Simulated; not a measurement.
## Symmetry broken, then relaxed in SiO2

Computed with an electronic-structure code, DFT LDA, scalar-relativistic, plane waves, PAW. The runs took a 420 eV cutoff, a Γ-centred 6×6×4 mesh and Gaussian smearing (0.05 eV). No spin polarisation. Energies are free energies at this smearing, counted from the undisturbed cell; pressure is positive in compression.

The starting cell (relaxed at this level):

```yaml
crystal:
  lattice:
    - [5.03870, 0.00000, 0.00000]
    - [-2.51935, 4.36364, 0.00000]
    - [0.00000, 0.00000, 5.52486]
  atoms:
    - { symbol: Si, position: [0.00000, 0.50000, 0.33333] }
    - { symbol: Si, position: [0.50000, 0.50000, 0.66667] }
    - { symbol: Si, position: [0.50000, 0.00000, 0.00000] }
    - { symbol: O, position: [0.58439, 0.79220, 0.83333] }
    - { symbol: O, position: [0.79220, 0.58439, 0.50000] }
    - { symbol: O, position: [0.79220, 0.20780, 0.16667] }
    - { symbol: O, position: [0.41561, 0.20780, 0.83333] }
    - { symbol: O, position: [0.20780, 0.41561, 0.50000] }
    - { symbol: O, position: [0.20780, 0.79220, 0.16667] }
```

The atoms are displaced (Å, in the unstrained cell):

| atom | ux | uy | uz |
| --- | --- | --- | --- |
| Si1 | 0.001 | 0.000 | 0.007 |
| Si2 | 0.001 | 0.000 | 0.007 |
| Si3 | 0.001 | 0.000 | 0.007 |
| O4 | 0.001 | 0.000 | 0.007 |
| O5 | 0.001 | 0.000 | 0.007 |
| O6 | -0.008 | 0.002 | -0.053 |
| O7 | 0.001 | 0.000 | 0.007 |
| O8 | 0.001 | 0.000 | 0.007 |
| O9 | 0.001 | 0.000 | 0.007 |

Cell and atoms are then relaxed.

Does the relaxation return to the undisturbed structure?

No. It ends 13.2 meV/atom below it. The disturbance itself cost 5.4 meV/atom. The final space group reads P3_121 (tolerance 0.05 Å) and the volume changes by -9.39 %.

Final structure:

```
Si O
1.0
     4.86735    0.00012   -0.00008
    -2.43357    4.21463   -0.00017
    -0.00008   -0.00026    5.36531
Si O
3 6
Direct
  0.00003 0.53521 0.33333
  0.46485 0.46480 0.66666
  0.53511 0.99999 0.00000
  0.58871 0.72392 0.88784
  0.72414 0.58888 0.44567
  0.86473 0.27602 0.11221
  0.41116 0.13513 0.77885
  0.13530 0.41118 0.55434
  0.27596 0.86486 0.22110
```

The relaxation, step by step (energy from the first step; small jumps at an unchanged geometry come where the plane waves are selected anew for the new cell):

| step | ΔE (meV/atom) | largest force component (eV/Å) | pressure (GPa) |
| --- | --- | --- | --- |
| 1 | 0.0 | 1.577 | 0.22 |
| 2 | -3.3 | 0.967 | 0.09 |
| 3 | -5.5 | 0.018 | -0.01 |
| 4 | -5.6 | 0.036 | 0.05 |
| 5 | -7.9 | 0.235 | -0.55 |
| 6 | -17.3 | 0.246 | -0.69 |
| 7 | -19.8 | 0.187 | -1.20 |
| 8 | -21.8 | 0.006 | -0.01 |
| 9 | -21.9 | 0.027 | -0.18 |
| 10 | -21.9 | 0.001 | 0.00 |
| 11 | -18.3 | 0.001 | -0.53 |
| 12 | -19.3 | 0.004 | -0.02 |
| 13 | -18.6 | 0.003 | -0.09 |
| 14 | -18.8 | 0.001 | -0.01 |
| 15 | -18.6 | 0.001 | -0.01 |

Cost: 3 runs of about 7.5 core-minutes in all, on Arm Neoverse V2 (shared hosts).